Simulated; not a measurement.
Runs of the program on CuPd (Skaergaardite). Symmetry: Pm-3m, No. 221, cubic system. Conventional cell: a = 2.988 Å, b = 2.988 Å, c = 2.988 Å, α = 90.00°, β = 90.00°, γ = 90.00°. Pd (site symmetry m-3m) is surrounded by 8 Cu at 2.59 Å. Around Cu (site symmetry m-3m) lie 8 Pd at 2.59 Å.

```csv
level,cell,target pressure (GPa),gap on the mesh (eV),pressure (GPa),relaxed volume (Å³/atom)
PBEsol,relaxed,0,none,0.0,12.99
PBEsol,relaxed to 2 GPa,2,none,2.0,-
PBEsol,relaxed to 10 GPa,10,none,10.0,-
PBEsol+D3(BJ),relaxed,-,none,0.0,12.50
PBEsol,relaxed,-,none,0.0,12.99
PBEsol+D3(BJ)-ATM,relaxed,-,none,0.0,12.66
PBEsol,relaxed to 20 GPa,20,none,20.0,-
PBEsol+D4,relaxed,-,none,0.0,(a)
PBEsol,relaxed to 5 GPa,5,none,5.0,-
PBEsol,relaxed to 30 GPa,30,none,30.0,-
```

Alike in all rows: task relaxation of cell and atoms; potentials or basis built-in PAW; no spin polarisation; k mesh 9 × 9 × 9; cutoff (eV) 420; smearing fermi-dirac 0.05 eV.

Task: Fill in the values left out.

Result: (a) 12.76.

Caveats: the plane-wave basis is chosen anew once the cell has moved, so the energies of steps on either side of that aren't comparable; the PAW data sets come from PBE, with cores solved anew for the run's functional, which leaves a small shift of forces and pressure; pairwise dispersion overbinds metals, which lowers pressure and volume (some runs).

A k mesh can miss the band edges, and the runs leave out spin-orbit coupling on Pd.

A gap of «none» marks a metal or a gap under the smearing width.

Cost: 10 timed runs behind this (inputs of 2 atoms) took 1.6 to 4.6 s of wall time each (median 2.6 s), on 2 threads of Intel Xeon 6975P-C (Granite Rapids). Among them: PBEsol+D3(BJ) cell relaxation, 2.5 s; PBEsol cell relaxation (7 runs), 1.6 to 4.6 s each; PBEsol+D4 cell relaxation, 2.8 s. This isn't a like-for-like benchmark. The hosts were shared with other jobs. The program was a development build.
